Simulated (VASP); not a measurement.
# GaP: energy and pressure at two fixed cells

GaP, R3m (no. 160), 2 atoms in the cell. AM05; PAW potentials Ga_d, P (PBE set).

The cell is changed on purpose: last atom moved by 0.05 Å along a1+a2+a3.

Second cell: the displaced cell, volume scaled by 1.03.

## Input

INCAR:
```
SYSTEM = GaP
PREC     = Accurate       ! precision mode
ENCUT    = 800            ! plane-wave cutoff, eV
EDIFF    = 1E-8           ! SCF threshold, eV
ISMEAR   = 0              ! smearing method
SIGMA    = 0.02           ! smearing width, eV
LREAL    = .FALSE.        ! projectors in reciprocal space
LASPH    = .TRUE.         ! aspherical terms in the spheres
GGA_COMPAT= .FALSE.      
ALGO     = Normal         ! electronic algorithm
NELM     = 150            ! most SCF steps
ISIF     = 2              ! what is computed and relaxed
LWAVE    = .FALSE.        ! write WAVECAR
LCHARG   = .FALSE.        ! write CHGCAR
GGA      = AM             ! functional
NBANDS   = 16             ! bands
KPAR     = 2            
ADDGRID  = .TRUE.        
```

KPOINTS:
```
Automatic mesh
0
Gamma
  10 10 10
  0 0 0
```

POSCAR.step1:
```
GaP
1.0
    0.0000000000      2.7522344282      2.7522344282
    2.7522344282      0.0000000000      2.7522344282
    2.7522344282      2.7522344282      0.0000000000
Ga P
1 1
Direct
    0.0000000000      0.0000000000      0.0000000000
    0.7552963100      0.7552963100      0.7552963100
```

POSCAR.step2:
```
GaP
1.0
    0.0000000000      2.7252500000      2.7252500000
    2.7252500000      0.0000000000      2.7252500000
    2.7252500000      2.7252500000      0.0000000000
Ga P
1 1
Direct
    0.0000000000      0.0000000000      0.0000000000
    0.7552963100      0.7552963100      0.7552963100
```

Commands (each step's output is kept before the next begins):
```
cat potpaw_PBE.64/Ga_d/POTCAR potpaw_PBE.64/P/POTCAR > POTCAR
cp POSCAR.step1 POSCAR
mpirun -np 2 vasp_std > vasp.out
rm WAVECAR CHG
cp POSCAR.step2 POSCAR
mpirun -np 2 vasp_std > vasp.out
```

## Result

- Energy of the cell in POSCAR.step1 less that of the cell in POSCAR.step2 (eV/atom): 0.0054
- Pressure on the cell in POSCAR.step2 (GPa): -0.3
- Gap of the cell in POSCAR.step2 on the mesh (eV): 1.46

POSCAR.step1 is the displaced cell, volume scaled by 1.03; POSCAR.step2 is the given cell with its last atom moved by 0.05 A along a1+a2+a3, and the other values belong to it.

Limits: One atom is displaced by 0.05 Å on purpose; pressure, forces and gap belong to that cell (POSCAR.step2), and the energy difference is that of POSCAR.step1 less this one; the gap is that of the mesh's own k points, so odd and even meshes can disagree.

VASP 6.6.1 took 83 s on 2 cores (Intel Xeon 6975P-C (Granite Rapids)), a shared host.
